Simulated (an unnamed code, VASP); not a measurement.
# Be2V: VASP beside the unnamed code, part 2 of 2

Wanted: the spread between two codes on one cell, functional and k mesh. The two relaxations start from unlike cells of this crystal (the structure described is the unnamed code's start), so only their ends are compared.

VASP 6.6.1 and the unnamed code.

So far: The structure; the unnamed code: relaxation of cell and atoms, LDA.

**3. VASP: relaxation of cell and atoms, LDA**

Level of this step: LDA, no spin polarisation; plane waves and PAW (Be, V_sv) (VASP).

Its own start cell and the same functional (in two slightly different forms), mesh and smearing now go to VASP, with its own data sets.

Lines of VASP's logs that name or quote its potential files are left out.

INCAR reads:

```
SYSTEM = Be2V
PREC = Accurate
ENCUT = 600
EDIFF = 1E-07
NELM = 120
ISMEAR = 0
SIGMA = 0.1
LREAL = .FALSE.
ALGO = Normal
GGA = CA
NBANDS = 46
LASPH = .TRUE.
LORBIT = 11
LWAVE = .FALSE.
LCHARG = .FALSE.
ISIF = 3
IBRION = 2
NSW = 80
EDIFFG = -0.005
GGA_COMPAT = .FALSE.
NELMIN = 4
KPAR = 2
```

POSCAR reads:

```
Be2V
1.0
    4.2949402182     -0.0000000088      0.0000000000
   -2.1474696244      3.7195269809      0.0000000000
    0.0000000000      0.0000000000      6.9172355549
Be V
8 4
Direct
    0.0000000000      0.0000000000      0.0000000000
    0.0000000000      0.0000000000      0.5000000711
    0.8286883845      0.6573771490      0.2499999645
    0.1713112891      0.8286885745      0.7500000355
    0.6573770954      0.8286885745      0.7500000355
    0.3426229046      0.1713114255      0.2499999645
    0.8286884816      0.1713114255      0.2499999645
    0.1713113862      0.3426228510      0.7500000355
    0.3333332569      0.6666666667      0.0675559546
    0.6666665138      0.3333333333      0.5675558835
    0.6666665138      0.3333333333      0.9324441876
    0.3333332569      0.6666666667      0.4324441165
```

KPOINTS reads:

```
Automatic mesh
0
Gamma
9 9 4
0 0 0
```

Potentials, in the order of the species: Be and V_sv (LDA family, release 64).

Launch:

```
$ mpirun -np 2 vasp_std
```

Numbers of over 12 decimals in the logs are rounded to 6 here.

Log:

```text
[banner, memory and clock lines left out]
running    2 mpi-ranks, on    1 nodes
 distrk:  each k-point on    1 cores,    2 groups
 distr:  one band on    1 cores,    1 groups

 POSCAR found type information on POSCAR BeV
 POSCAR found :  2 types and      12 ions
 LDA part: xc-table for (Slater(with rela. corr.)+CA(PZ))
 , standard interpolation
 POSCAR, INCAR and KPOINTS ok, starting setup
 FFT: planning ... GRIDC
 FFT: planning ... GRID_SOFT
 FFT: planning ... GRID
 WAVECAR not read
 entering main loop
       N       E                     dE             d eps       ncg     rms          rms(c)
DAV:   1     0.905301332257E+03    0.90530E+03   -0.40407E+04  3408   0.172E+03
DAV:   2    -0.379127791892E+02   -0.94321E+03   -0.92202E+03  3312   0.528E+02
DAV:   3    -0.945418027857E+02   -0.56629E+02   -0.54472E+02  4282   0.132E+02
DAV:   4    -0.960439991330E+02   -0.15022E+01   -0.14905E+01  4114   0.198E+01
DAV:   5    -0.960625725917E+02   -0.18573E-01   -0.18566E-01  3960   0.250E+00    0.457E+01
DAV:   6    -0.848163619392E+02    0.11246E+02   -0.26983E+02  4146   0.812E+01    0.269E+01
DAV:   7    -0.767130612121E+02    0.81033E+01   -0.92445E+01  3836   0.551E+01    0.125E+01
DAV:   8    -0.757644687781E+02    0.94859E+00   -0.63814E+00  3874   0.136E+01    0.123E+00
DAV:   9    -0.757600601700E+02    0.44086E-02   -0.14807E-01  3850   0.217E+00    0.553E-01
DAV:  10    -0.757561954340E+02    0.38647E-02   -0.24695E-02  3994   0.878E-01    0.126E-01
DAV:  11    -0.757559424146E+02    0.25302E-03   -0.13418E-03  3786   0.211E-01    0.538E-02
DAV:  12    -0.757559173437E+02    0.25071E-04   -0.10239E-04  4396   0.423E-02    0.202E-02
DAV:  13    -0.757559124508E+02    0.48929E-05   -0.50441E-05  4094   0.360E-02    0.689E-03
DAV:  14    -0.757559117564E+02    0.69442E-06   -0.52731E-06  3984   0.131E-02    0.300E-03
DAV:  15    -0.757559117573E+02   -0.87948E-09   -0.11640E-07  2014   0.241E-03
   1 F= -.75755912E+02 E0= -.75736842E+02  d E =-.757559E+02
 curvature:   0.00 expect dE= 0.000E+00 dE for cont linesearch  0.000E+00
 trial: gam= 0.00000 g(F)=  0.100E-06 g(S)=  0.480E-04 ort = 0.000E+00 (trialstep = 0.100E+01)
 search vector abs. value=  0.481E-04
 bond charge predicted
       N       E                     dE             d eps       ncg     rms          rms(c)
DAV:   1    -0.757567677375E+02   -0.85598E-03   -0.13322E-02  3626   0.966E-01    0.300E-01
DAV:   2    -0.757566588268E+02    0.10891E-03   -0.13961E-02  3874   0.696E-01    0.233E-01
DAV:   3    -0.757559336020E+02    0.72522E-03   -0.35958E-03  3866   0.340E-01    0.290E-02
DAV:   4    -0.757559260826E+02    0.75195E-05   -0.10382E-04  3738   0.532E-02    0.106E-02
DAV:   5    -0.757559266009E+02   -0.51837E-06   -0.16706E-05  4106   0.193E-02    0.109E-02
DAV:   6    -0.757559251399E+02    0.14610E-05   -0.66170E-06  3876   0.133E-02    0.413E-04
DAV:   7    -0.757559251627E+02   -0.22806E-07   -0.17886E-07  2628   0.194E-03
   2 F= -.75755925E+02 E0= -.75736857E+02  d E =-.134055E-04
 trial-energy change:   -0.000013  1 .order   -0.000013   -0.000048    0.000022
 step:   0.6874(harm=  0.6874)  dis= 0.00002  next Energy=   -75.755928 (dE=-0.165E-04)
 reached required accuracy - stopping structural energy minimisation
```

OUTCAR, selected parts (step 3):

```text
ion  position               nearest neighbor table
   1  0.000  0.000  0.000-   4 2.15   8 2.15   3 2.15   6 2.15   5 2.15   7 2.15  11 2.52   9 2.52
                            11 2.52   9 2.52  11 2.52   9 2.52
   2  0.000  0.000  0.500-   4 2.15   8 2.15   5 2.15   3 2.15   6 2.15   7 2.15  10 2.52  12 2.52
                            10 2.52  12 2.52  10 2.52  12 2.52
   3  0.829  0.657  0.250-   6 2.09   7 2.09   1 2.15   2 2.15   7 2.21   6 2.21   9 2.49  12 2.49
                             9 2.49  12 2.49  11 2.51  10 2.51
   4  0.171  0.829  0.750-   8 2.09   5 2.09   2 2.15   1 2.15   8 2.21   5 2.21  10 2.49  11 2.49
                            10 2.49  11 2.49  12 2.51   9 2.51
   5  0.657  0.829  0.750-   8 2.09   4 2.09   2 2.15   1 2.15   4 2.21   8 2.21  10 2.49  11 2.49
                            10 2.49  11 2.49  12 2.51   9 2.51
   6  0.343  0.171  0.250-   7 2.09   3 2.09   1 2.15   2 2.15   3 2.21   7 2.21   9 2.49   9 2.49
                            12 2.49  12 2.49  11 2.51  10 2.51
   7  0.829  0.171  0.250-   6 2.09   3 2.09   1 2.15   2 2.15   3 2.21   6 2.21   9 2.49   9 2.49
                            12 2.49  12 2.49  11 2.51  10 2.51
   8  0.171  0.343  0.750-   5 2.09   4 2.09   2 2.15   1 2.15   4 2.21   5 2.21  10 2.49  11 2.49
                            10 2.49  11 2.49  12 2.51   9 2.51
   9  0.333  0.667  0.068-   6 2.49   3 2.49   7 2.49   7 2.49   6 2.49   3 2.49   8 2.51   5 2.51
                             4 2.51   1 2.52   1 2.52   1 2.52  12 2.52  11 2.65  11 2.65  11 2.65
  10  0.667  0.333  0.568-   5 2.49   8 2.49   4 2.49   5 2.49   4 2.49   8 2.49   6 2.51   3 2.51
                             7 2.51   2 2.52   2 2.52   2 2.52  11 2.52  12 2.65  12 2.65  12 2.65
  11  0.667  0.333  0.932-   5 2.49   8 2.49   4 2.49   5 2.49   4 2.49   8 2.49   6 2.51   3 2.51
                             7 2.51   1 2.52   1 2.52   1 2.52  10 2.52   9 2.65   9 2.65   9 2.65
  12  0.333  0.667  0.432-   6 2.49   3 2.49   7 2.49   7 2.49   6 2.49   3 2.49   8 2.51   5 2.51
                             4 2.51   2 2.52   2 2.52   2 2.52   9 2.52  10 2.65  10 2.65  10 2.65

  LATTYP: Found a hexagonal cell.
 ALAT       =     4.2949402182
 C/A-ratio  =     1.6105545604

 Subroutine GETGRP returns: Found 24 space group operations
 (whereof 12 operations were pure point group operations)

The static configuration has the point symmetry D_3d.
 The point group associated with its full space group is D_6h.

 Found     36 irreducible k-points:

   k-points           NKPTS =     36   k-points in BZ     NKDIM =     36   number of bands    NBANDS=     46

   dimension x,y,z NGX =    36 NGY =   36 NGZ =   56
   dimension x,y,z NGXF=    72 NGYF=   72 NGZF=  112

   ENCUT  =  600.0 eV  44.10 Ry    6.64 a.u.   8.58  8.58 13.82*2*pi/ulx,y,z

   NELECT =      68.0000    total number of electrons

 k-points in reciprocal lattice and weights: Automatic mesh
   0.00000000  0.00000000  0.00000000       0.003
   0.11111111  0.00000000  0.00000000       0.019
   0.22222222  0.00000000  0.00000000       0.019
   0.33333333  0.00000000  0.00000000       0.019
   0.44444444  0.00000000  0.00000000       0.019
   0.11111111  0.11111111  0.00000000       0.019
   0.22222222  0.11111111  0.00000000       0.037
   0.33333333  0.11111111  0.00000000       0.037
   0.44444444  0.11111111  0.00000000       0.019
[...]
0.33333333  0.22222222  0.50000000       0.037
   0.33333333  0.33333333  0.50000000       0.006

 average (electrostatic) potential at core
       1 -27.6365       2 -27.6365       3 -27.6080       4 -27.6080       5 -27.6080
       6 -27.6080       7 -27.6080       8 -27.6080       9 -72.2316      10 -72.2315
      11 -72.2315      12 -72.2315

 E-fermi :   7.6672

 k-point     1 :       0.0000    0.0000    0.0000
  band No.  band energies     occupation
    ...
     30       6.3426      2.00000
     31       6.9593      2.00000
     32       6.9593      2.00000
     33       7.3158      2.00000
     34       7.3158      2.00000
     35       7.8894      0.00168
     36       7.9168      0.00042
     37       9.8372      0.00000
     38       9.8372      0.00000
     39      10.1589      0.00000
    ...

 k-point     2 :       0.1111    0.0000    0.0000
  band No.  band energies     occupation
    ...
     30       6.4502      2.00000
     31       6.9687      2.00000
     32       7.0901      2.00000
     33       7.3006      2.00000
     34       7.3522      1.99999
     35       7.9878      0.00001
     36       8.0055      0.00000
     37       9.5117      0.00000
     38       9.6966      0.00000
     39      10.2479      0.00000
    ...

 k-point     3 :       0.2222    0.0000    0.0000
  band No.  band energies     occupation
    ...
     30       6.7317      2.00000
     31       6.9933      2.00000
     32       7.2138      2.00000
     33       7.3793      1.99995
     34       7.4541      1.99741
     35       8.1791      0.00000
     36       8.2619      0.00000
     37       8.9609      0.00000
     38       9.3442      0.00000
     39      10.0761      0.00000
    ...

  Total       -0.0283789     -0.0283789     -0.0301830     -0.0000000      0.0000000      0.0000000
  in kB       -0.4111481     -0.4111480     -0.4372863     -0.0000001      0.0000000      0.0000000
  external PRESSURE =      -0.4198608 kB  Pullay stress =       0.0000000 kB

  energy-cutoff  :      600.00
  volume of cell :      110.59
      direct lattice vectors                 reciprocal lattice vectors
     4.296066108 -0.000000009  0.000000000     0.232771092  0.134390435  0.000000000
    -2.148032569  3.720502030 -0.000000000     0.000000001  0.268780931  0.000000000
     0.000000000 -0.000000000  6.918865097    -0.000000000  0.000000000  0.144532374

 POSITION                                       TOTAL-FORCE (eV/Angst)
 -----------------------------------------------------------------------------------
      2.14803      3.72050     -0.00000         0.000000      0.000000     -0.000000
      2.14803      3.72050      3.45943         0.000000      0.000000     -0.000000
      2.14803      2.44575      1.72972        -0.000000     -0.000512     -0.000000
     -1.04406      3.08312      5.18915         0.000443     -0.000256     -0.000000
      1.04406      3.08312      5.18915        -0.000443     -0.000256     -0.000000
      1.10397      0.63738      1.72972         0.000443      0.000256     -0.000000
      3.19210      0.63738      1.72972        -0.000443      0.000256     -0.000000
     -0.00000      1.27475      5.18915         0.000000      0.000512     -0.000000
     -0.00000      2.48033      0.46743         0.000000     -0.000000      0.000687
      2.14803      1.24017      3.92686        -0.000000     -0.000000      0.000687
      2.14803      1.24017      6.45144        -0.000000     -0.000000     -0.000687
     -0.00000      2.48033      2.99201         0.000000      0.000000     -0.000687
 -----------------------------------------------------------------------------------
    total drift:                                0.003016      0.000160     -0.000203

  FREE ENERGIE OF THE ION-ELECTRON SYSTEM (eV)
  ---------------------------------------------------
  free  energy   TOTEN  =       -75.7559251627 eV

  energy  without entropy=      -75.7177890929  energy(sigma->0) =      -75.73685713

 reached required accuracy - stopping structural energy minimisation

 total charge
# of ion       s       p       d       tot
------------------------------------------
    1        0.454   0.799   0.000   1.253
    2        0.454   0.799   0.000   1.253
    3        0.465   0.808   0.000   1.272
    4        0.465   0.808   0.000   1.272
    5        0.465   0.808   0.000   1.272
    6        0.465   0.808   0.000   1.272
    7        0.465   0.808   0.000   1.272
    8        0.465   0.808   0.000   1.272
    9        2.305   6.267   3.103  11.675
   10        2.305   6.267   3.103  11.675
   11        2.305   6.267   3.103  11.675
   12        2.305   6.267   3.103  11.675
--------------------------------------------------
tot         12.914  31.514  12.411  56.839

[... 3 further parts left out ...]
```

CONTCAR:

```
Be2V
   1.00000000000000
     4.2960661083311749   -0.0000000086578964    0.0000000000000000
    -2.1480325692134636    3.7205020300011462   -0.0000000000000000
     0.0000000000000000   -0.0000000000000000    6.9188650973937165
  Be              V
     8     4
Direct
     1.0000000000000000    1.0000000000000000    0.0000000000000000
     1.0000000000000000    1.0000000000000000    0.5000000710999970
     0.8286850066500387    0.6573703933000804    0.2499999644999988
     0.1713146669499556    0.8286851966500403    0.7500000355000012
     0.6573703397000831    0.8286851966500403    0.7500000355000012
     0.3426296602999169    0.1713148033499598    0.2499999644999988
     0.8286851037500379    0.1713148033499598    0.2499999644999988
     0.1713147640499619    0.3426296066999196    0.7500000355000012
     0.3333332568999978    0.6666666667000030    0.0675582870812234
     0.6666665138000027    0.3333333332999970    0.5675582159812192
     0.6666665138000027    0.3333333332999970    0.9324418551187778
     0.3333332568999978    0.6666666667000030    0.4324417840187807
```

This run has no spin polarisation, so a moment on V, if there is one, isn't seen.

**4. Differences**

Known differences besides the potentials themselves: the two LDA forms differ slightly; the cutoff is 420 eV in the unnamed code and 600 eV in VASP; VASP's log shows a relativistic correction to its local exchange, the unnamed code's none; the unnamed code adds a Pulay correction to the stress that steers its cell, VASP none. Total energies have different zeros and are not compared.

Both answers:

```tsv
quantity	unnamed code	VASP	difference
volume (Å³)	110.10	110.59	-0.44 %
edge a after relaxation, in the typed setting (Å)	4.290	4.296	-0.14 %
edge c after relaxation, in the typed setting (Å)	6.908	6.919	-0.15 %
```

**5. What came out**

| Item | Value |
| --- | --- |
| difference in volume (relaxation of cell and atoms, LDA) | -0.44 % |

What this shows: The difference in volume is -0.44 % (relaxation of cell and atoms, LDA), within the 1.2 % picked in this series as the mark of a large difference, as far as the stopping tolerances let one tell. How closely two codes agree says nothing of how well the functional describes the real material.

[Lines on the potential files, build, host, timing and source positions are cut from VASP's logs without a mark.]

[Logs are printed without paths, hosts, clocks, repeated set-up lines and the standing remarks that a program may print on its own settings, such as how far it seeks lower states.]

[Hosts, paths, dates, database ids (printed as entryN), source tags and the programs' standing remarks are cut or masked in the printed files.]

[VASP runs that did not converge can be left out without a line of their own.]
